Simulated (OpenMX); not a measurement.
CrTe2:

```
Te Cr
1.0
     3.86326    0.00000    0.00000
    -1.93163    3.34568    0.00000
     0.00000    0.00000    6.19955
Te Cr
2 1
Direct
  0.66667 0.33333 0.74788
  0.33333 0.66667 0.25212
  0.00000 0.00000 0.50000
```

The cell is a database's computed one.

- Program: OpenMX 3.8.5
- Task: single point
- Functional: PBE
- Potentials or basis: OpenMX 2013 PBE set, Te7.0-s3p2d2f1, Cr6.0-s3p2d2, grid cutoff 500 Ry
- k mesh: 9 × 9 × 5
- Occupations: fermi-dirac, width 0.05 eV
- Spin: collinear spin, ferromagnetic start
- Starting moments: [0.0, 0.0, 3.0] μB

On this cell: pressure 0.7 GPa; largest force 0.182 eV/Å; net moment 2.46 μB per cell; site moments Te -0.35; Cr +3.17 μB; band gap on the k mesh none (metal or under the smearing width).

The same run follows on a disturbed copy (atoms moved at random, drawn with an rms of 0.05 Å):

```
Te Cr
1.0
     3.86326    0.00000    0.00000
    -1.93163    3.34568    0.00000
     0.00000    0.00000    6.19955
Te Cr
2 1
Direct
  0.67804 0.34121 0.73929
  0.33787 0.66259 0.25176
  0.01832 0.02131 0.50186
```

**Question.** What changes?

**Answer.** The energy (extrapolated to zero smearing) moves by +13.1 meV/atom; pressure 1.7 GPa; largest force 0.617 eV/Å; net moment 2.47 μB per cell; site moments Te -0.34, -0.35; Cr +3.15 μB; band gap on the k mesh none (metal or under the smearing width).

Forces on the atoms (eV/Å):
```
Te  -0.014  0.151  0.598
Te   0.015  0.339 -0.274
Cr  -0.009 -0.499 -0.318
```

Caveats: the basis of atomic orbitals isn't converged, which shifts pressures, moduli and gaps; a cell with one magnetic atom can't hold antiferromagnetic order, which such compounds often take; this functional lacks dispersion, which binds the layers, so the pressure and a relaxed spacing across them are unreliable (some runs).

Two timed runs behind this (PBE single point; inputs of 3 atoms) took 6 min of wall time each, on one thread of Arm Neoverse V2. Launch command: `openmx CrTe2.dat -nt 1 > CrTe2.std`. The hosts were shared with other jobs.
